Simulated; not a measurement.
**YSb under pressure**

Theory: DFT r2SCAN, scalar-relativistic, plane waves, PAW. (500 eV cutoff, 12×12×12 k-mesh, Gaussian smearing of 0.10 eV, no spin polarisation)

Reference structure (relaxed):

```yaml
crystal:
  lattice:
    - [0.00000, 3.10469, 3.10469]
    - [3.10469, 0.00000, 3.10469]
    - [3.10469, 3.10469, 0.00000]
  atoms:
    - { symbol: Y, position: [0.50000, 0.50000, 0.50000] }
    - { symbol: Sb, position: [0.00000, 0.00000, 0.00000] }
```

Cell and atoms are relaxed at each pressure within the symmetry of the start, at zero temperature, so transitions that lower the symmetry aren't seen. The k-mesh given is that at zero pressure and may differ at others. a, b and c are the lengths of the cell vectors above. ΔH is E + PV over the energy at zero pressure.

| P (GPa) | V (Å³/atom) | V/V0 | a (Å) | b (Å) | c (Å) | ΔH (eV/atom) |
| --- | --- | --- | --- | --- | --- | --- |
| -3 | 31.55 | 1.054 | 4.469 | 4.469 | 4.469 | -0.575 |
| 0 | 29.93 | 1.000 | 4.391 | 4.391 | 4.391 | 0.000 |
| 3 | ? | ? | ? | ? | ? | ? |
| 8 | 27.00 | 0.902 | 4.242 | 4.242 | 4.242 | 1.415 |
| 15 | ? | ? | ? | ? | ? | ? |
| 30 | 22.70 | 0.759 | 4.004 | 4.004 | 4.004 | 4.791 |
| 60 | 19.65 | 0.657 | 3.816 | 3.816 | 3.816 | 8.730 |

**Question.** What stands in the row for 3 GPa?

**Answer.** V 28.66 Å³/atom; V/V0 0.958; a 4.328 Å; b 4.328 Å; c 4.328 Å; ΔH 0.548 eV/atom.

**Question.** What stands in the row for 15 GPa?

**Answer.** V 25.26 Å³/atom; V/V0 0.844; a 4.149 Å; b 4.149 Å; c 4.149 Å; ΔH 2.555 eV/atom.

Time and hardware: 7 of the runs behind this (inputs of 2 atoms) needed 39 s to 1.7 min of wall time each (median 47 s), on one thread of Arm Neoverse V1 or Intel Xeon at 2.5 GHz (Skylake/Cascade Lake). For example: r2SCAN cell relaxation, 1.7 min. Launch command: `dft run input.yaml --threads 1 --pin off --max-ram 2560MiB --backend cpu --events-out ev --progress --plain --runs-dir out`. The hosts were shared, so the times are rough. The program was a development build.
